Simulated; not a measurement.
## Stress against strain in PbSe

```yaml
crystal:
  lattice:
    - [0.00000, 3.06215, 3.06215]
    - [3.06215, 0.00000, 3.06215]
    - [3.06215, 3.06215, 0.00000]
  atoms:
    - { symbol: Pb, position: [0.00000, 0.00000, 0.00000] }
    - { symbol: Se, position: [0.50000, 0.50000, 0.50000] }
```

Atoms are numbered in the order listed.

The cell is COD entry 9008695, as deposited and not checked against the literature; nothing was relaxed.

No spin–orbit coupling, which matters for the heavy atoms here.

All numbers below come from an electronic-structure code, DFT, PBEsol, all-electron LAPW, scalar-relativistic.

Sampling and basis: a Γ-centred 9×9×9 k mesh, Fermi–Dirac smearing of 0.01 eV, basis error target 0.25 meV/atom, no spin polarisation.

The strain is applied along the Cartesian axes of the cell as listed (γ is the engineering shear, twice εxy = εyz = εzx). Fractional coordinates are held (clamped ions).

σ is the change of stress from the unstrained cell, whose pressure is -0.58 GPa (positive in compression); in σ tension is positive, so slopes are stress–strain coefficients at that pressure.

Only quantities that a quadratic follows smoothly over the whole series are listed; rougher ones are left out.

```tsv
γ	σxy (GPa)
-0.0300	-0.50
-0.0200	-0.34
0.0000	0.00
0.0100	0.18
0.0200	0.37
0.0300	0.56
```

Task: Fit the series and read off the stiffness at zero strain.

Result: Least-squares fits y = p0 + p1 x + p2 x² to the rows give σxy (GPa): p1 = 17.7, p2 = 33. So C44 (clamped ions) = 18 GPa.

Task: One run, at γ = -0.0100, is withheld. Predict its row.

Result: The fits give -0.17; the run gave -0.17.

Time and hardware: 7 timed runs behind this (inputs of 2 atoms) took 32 to 44 s of wall time each (median 43 s), on one thread of Arm Neoverse V1 or Arm Neoverse V2. Launch command: `dft run input.yaml --threads 1 --pin off --max-ram 3072MiB --backend cpu --events-out ev --progress --plain --runs-dir out`. The hosts were shared, and the program was a development build.
